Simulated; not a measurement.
Runs of the program on Al2Pt. The structure is cubic, space group Fm-3m (No. 225). Conventional cell: a = 5.910 Å, b = 5.910 Å, c = 5.910 Å, α = 90.00°, β = 90.00°, γ = 90.00°. Around Pt (site symmetry m-3m) lie 8 Al at 2.56 Å. Al (site symmetry -43m) is surrounded by 4 Pt at 2.56 Å.

| task | level | cell | cutoff (eV) | basis error allowed | gap on the mesh (eV) | pressure (GPa) | V0 of scaled cells (Å³/atom) | B0 (GPa) |
| --- | --- | --- | --- | --- | --- | --- | --- | --- |
| equation of state | LDA | as given | - | 0.002 eV/atom | - | - | (c) | 145 |
| equation of state | PBEsol | as given | - | 0.002 eV/atom | - | - | 17.08 | 138 |
| equation of state | PBE | as given | - | 0.001 eV/atom | - | - | (b) | 129 |
| equation of state | r2SCAN | as given | - | 0.002 eV/atom | - | - | 17.16 | (a) |
| single point | PBE | atoms moved at random, drawn with an rms of 0.05 Å | 269 | 0.001 eV/atom | none | 2.8 | - | - |
| single point | PBE | as given | 257 | 0.001 eV/atom | none | 2.5 | - | - |

Alike in all rows: potentials or basis all-electron LAPW, scalar-relativistic; no spin polarisation; k mesh 8 × 8 × 8; smearing fermi-dirac 0.05 eV.

**Question.** Fill in the values left out.

**Answer.** (a) 141; (b) 17.52; (c) 16.71.

A k mesh can miss the band edges, and the runs leave out spin-orbit coupling on Pt.

A gap of «none» marks a metal or a gap under the smearing width.

Wall-clock times with 3 atoms in the input: PBEsol equation of state, 51 s; LDA equation of state, 52 s; PBE equation of state, 56 s; r2SCAN equation of state, 64 s; PBE single point (2 runs), 8.6 s to 2 min each. They ran on 2 threads of Arm Neoverse V1. Each time covers all that its run computed. The hosts were shared, and the program was a development build.
